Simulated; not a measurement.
Hf₃N₄ (R-3m) by several functionals

All numbers come from an electronic-structure code. Calculated for a static, non-magnetic cell.

The cell is a 7-atom cell of Hf₃N₄ (R-3m) from a materials database; cell and atoms were relaxed with r2SCAN. Hf is surrounded by 7 N at 2.03–2.58 Å; Hf is surrounded by 6 N at 2.26 Å; N is surrounded by 6 Hf at 2.26–2.58 Å; N is surrounded by 4 Hf at 2.03–2.26 Å.

Space group R-3m:H (No. 166). a = 3.395 Å, b = 3.395 Å, c = 25.240 Å, α = 90.00°, β = 90.00°, γ = 120.00°

| atom | site | symmetry | x | y | z |
| --- | --- | --- | --- | --- | --- |
| Hf | 6c | 3m | 0.3333 | 0.6667 | 0.8885 |
| Hf | 3a | -3m | 0.0000 | 0.0000 | 0.0000 |
| N | 6c | 3m | 0.6667 | 0.3333 | 0.9552 |
| N | 6c | 3m | 0.0000 | 0.0000 | 0.8678 |

Relaxed lattice by functional, symmetry kept:

| functional | k mesh | a (Å) | c (Å) | volume (Å³/atom) |
| --- | --- | --- | --- | --- |
| PBE | 8×8×8 | 3.414 | 25.351 | 12.18 |
| r2SCAN | 8×8×8 | 3.395 | 25.240 | 12.00 |

Band edges at fixed r2SCAN geometry:
```tsv
level	k mesh	gap (eV)	kind	edges	least direct gap (eV)	rough cost
PBE	8×8×8	1.13	indirect	Γ → F	1.61	50 core-seconds
PBE+SOC	8×8×8	1.14	indirect	Γ → F	1.50	4 core-minutes
r2SCAN	8×8×8	1.45	indirect	Γ → F	1.92	70 core-seconds
HSE06	6×6×6	2.00	indirect	Γ → F	2.58	30 core-minutes
PBE0	6×6×6	2.69	indirect	Γ → F	3.27	30 core-minutes
```
PBE, PBE+SOC: smearing of 0.02 eV; the others have fixed occupations.
Wave cutoffs: 420 eV, 500 eV (r2SCAN).
Costs come from shared machines and give only the order; PBE's includes the band path. The runs had 4 threads of AMD EPYC (Zen 3), on a shared host.

The HSE06 gap is indirect, 2.00 eV (Γ to F), below the direct gap of 2.58 eV at Γ. Spin-orbit coupling changes the PBE gap by 0.00 eV, to 1.14 eV.

r2SCAN covers 37 % of the step from PBE to HSE06, while HSE06 needs about 30 times r2SCAN's cost (on a coarser mesh). Spin-orbit coupling moves the least or the direct gap by up to 0.10 eV, so it has to be included where a tenth of an eV counts. Among these functionals the gap stays indirect.

Only the levels marked +SOC include spin-orbit coupling.
